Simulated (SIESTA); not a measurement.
The system is Ti3Nb.

```xyz
4
Lattice="9.0470 0.0000 0.0000 0.0000 1.6060 2.4104 0.0000 -1.6060 2.4104" Properties=species:S:1:pos:R:3 pbc="T T T"
Nb    4.5235    0.0000    1.1312
Ti    6.7993    0.0000    3.8149
Ti    2.2477    0.0000    3.8149
Ti    0.0000    0.0000    0.8806
```

The cell comes from a database or a generator and needn't be the stable form of this composition.

| Quantity | Value |
| --- | --- |
| Program | SIESTA 5.4.2 |
| Task | single point |
| Functional | PBEsol |
| Potentials or basis | PseudoDojo 0.4 standard (PBEsol files) |
| Basis | DZP (energy shift 0.003 Ry; two zetas on semicore shells) |
| Grid cutoff | 800 Ry |
| Energy shift | 0.003 Ry |
| k mesh | 3 × 10 × 10 |
| Occupations | fermi-dirac, width 0.05 eV |
| Spin | no spin polarisation |

On this cell: pressure -4.1 GPa; largest force 0.095 eV/Å; band gap on the k mesh none (metal or under the smearing width).

The same run follows on a disturbed copy (atoms moved at random, drawn with an rms of 0.05 Å):

```xyz
4
Lattice="9.0470 0.0000 0.0000 0.0000 1.6060 2.4104 0.0000 -1.6060 2.4104" Properties=species:S:1:pos:R:3 pbc="T T T"
Nb    4.5420   -0.0415    1.1194
Ti    6.7950    0.0224    3.8041
Ti    2.2500    0.0148    3.7922
Ti   -0.0169    0.0622    0.8535
```

Q: What does the disturbed cell give?

A: The energy (extrapolated to zero smearing) moves by +2.2 meV/atom; pressure -4.0 GPa; largest force 0.229 eV/Å; band gap on the k mesh none (metal or under the smearing width).

Forces in eV/Å, atoms in the order of the input:
```
Nb  -0.127  0.168  0.091
Ti   0.011 -0.047 -0.059
Ti   0.028 -0.027 -0.036
Ti   0.089 -0.094  0.004
```

Stress tensor (GPa, compression positive):
```
-3.35  0.00  0.05
 0.00 -3.97 -0.09
 0.05 -0.09 -4.80
```

Caveats: the basis of atomic orbitals isn't converged, which shifts pressures, moduli and gaps.

Time and hardware: two timed runs behind this (PBEsol single point; inputs of 4 atoms) took 3.4 min of wall time each, on one thread of Arm Neoverse V2. Launch command of the longer: `siesta Ti3Nb.fdf > Ti3Nb.out 2>&1`. The hosts were shared with other jobs, which can slow a run.
